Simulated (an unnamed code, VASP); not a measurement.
**One calculation of Sr3V2O7, two programs**

```xyz
12
Lattice="0.0000 3.8556 0.0000 3.8556 0.0000 0.0000 1.9278 1.9278 -10.1748" Properties=species:S:1:pos:R:3 pbc="T T T"
Sr    1.9278    1.9278    0.0000
Sr    1.9278    1.9278   -3.7466
Sr    3.8556    3.8556   -6.4282
V     1.9278    1.9278   -8.2321
V     3.8556    3.8556   -1.9426
O     0.0000    0.0000    0.0000
O     1.9278    1.9278   -6.2625
O     3.8556    3.8556   -3.9123
O     1.9278    3.8556   -8.2384
O     3.8556    1.9278   -8.2384
O     3.8556    1.9278   -1.9363
O     1.9278    3.8556   -1.9363
```

Alike in both runs: functional PBE; k mesh 5 × 5 × 5; no spin polarisation.

The unnamed code relaxed the structure, and its values are those at the end. VASP's run is a single point on that final structure, the one shown.

|  | VASP | unnamed code |
| --- | --- | --- |
| version | VASP 6.6.1 | unnamed code |
| potentials or method | VASP PAW PBE potentials, release 64 (Sr_sv, V_sv, O) | PAW plane waves |
| plane-wave cutoff (eV) | 520 | 420 |
| occupations | fermi-dirac, width 0.1 eV | fermi-dirac |
| valence electrons in the cell | 98 | 98 |

The unnamed code gave:

| Item | Value |
| --- | --- |
| pressure (GPa) | -0.4 |
| rms of the force components (eV/Å) | 0.008 |

Question: What did VASP give for the same quantities?

Answer: Pressure (GPa): 0.4; rms of the force components (eV/Å): 0.014.

The unnamed code warned: «stress_scf_threshold_loose».

Caveats: the run has no spin polarisation; semilocal functionals often make such compounds metallic where correlation or magnetic order opens a gap, which also shifts bond lengths. With open d or f shells a metallic result of PBE can be an artefact of self-interaction; +U or a hybrid may open a gap.

How long it took:

|  | unnamed code | VASP |
| --- | --- | --- |
| wall time | 36 s | not given |
| run on | 2 threads | 1 core |
| processor | Arm Neoverse V1 | AMD EPYC 9R14 (Zen 4) |
| launch command | `dft run input.yaml --threads 2 --pin off --max-ram 3584MiB --backend cpu --events-out ev --progress --plain --runs-dir out` | `mpirun -np 1 vasp_std > vasp.out` |

Each run was timed once on a host shared with other jobs, which can slow it. The unnamed code's time covers its whole relaxation, of 5 steps. The unnamed code was a development build.
